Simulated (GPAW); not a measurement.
Crystal: CdS (Greenockite).

```
Cd S
1.0
     4.15000    0.00000    0.00000
    -2.07500    3.59401    0.00000
     0.00000    0.00000    6.73700
Cd S
2 2
Direct
  0.66667 0.33333 0.50000
  0.33333 0.66667 0.00000
  0.66667 0.33333 0.87500
  0.33333 0.66667 0.37500
```

- Program: GPAW 26.7.0
- Task: relaxation of cell and atoms
- Functional: TASK
- Potentials or basis: GPAW PAW data sets (gpaw-data 1.2.1)
- Cutoff: 600 eV
- Basis: pw
- k mesh: 5 × 5 × 3
- Occupations: fermi-dirac, width 0.05 eV
- Spin: no spin polarisation

At the start: pressure 5.7 GPa; volume 25.12 Å³/atom.

How do energy, volume and symmetry change on relaxing?

Over 4 steps the energy falls by 43.9 meV/atom and the volume is 27.70 Å³/atom (+10.3 %); space group P6_3mc (No. 186, to 0.05 Å).

The path:
```tsv
step	energy change (eV)	largest force (eV/Å)	pressure (GPa)	volume (Å³)
1	0.0000	0.0712	5.74	100.48
2	-0.0335	0.0570	5.07	101.46
3	-0.1735	0.0156	0.50	109.80
4	-0.1756	0.0174	0.07	110.81
```

Final structure:
```cif
data_structure
_symmetry_space_group_name_H-M 'P 1'
_symmetry_Int_Tables_number 1
_cell_length_a 4.2842
_cell_length_b 4.2842
_cell_length_c 6.9713
_cell_angle_alpha 90.000
_cell_angle_beta 90.000
_cell_angle_gamma 120.000
_cell_volume 110.81
loop_
_atom_site_label
_atom_site_type_symbol
_atom_site_fract_x
_atom_site_fract_y
_atom_site_fract_z
_atom_site_occupancy
Cd1 Cd 0.66667 0.33333 0.49867 1
Cd2 Cd 0.33333 0.66667 0.99867 1
S1 S 0.66667 0.33333 0.87634 1
S2 S 0.33333 0.66667 0.37634 1
```

Caveat: the real-space grid changes only in steps as the cell moves; the PAW data sets were made with another functional, which shifts forces and pressure a little; the volume moved by +10 % from the deposited cell, more than functionals usually miss.

Cost: the TASK cell relaxation behind this (4 atoms in its input) took 6.4 min (wall time) on one thread of Arm Neoverse V2. The host was shared with other jobs, which can slow a run.
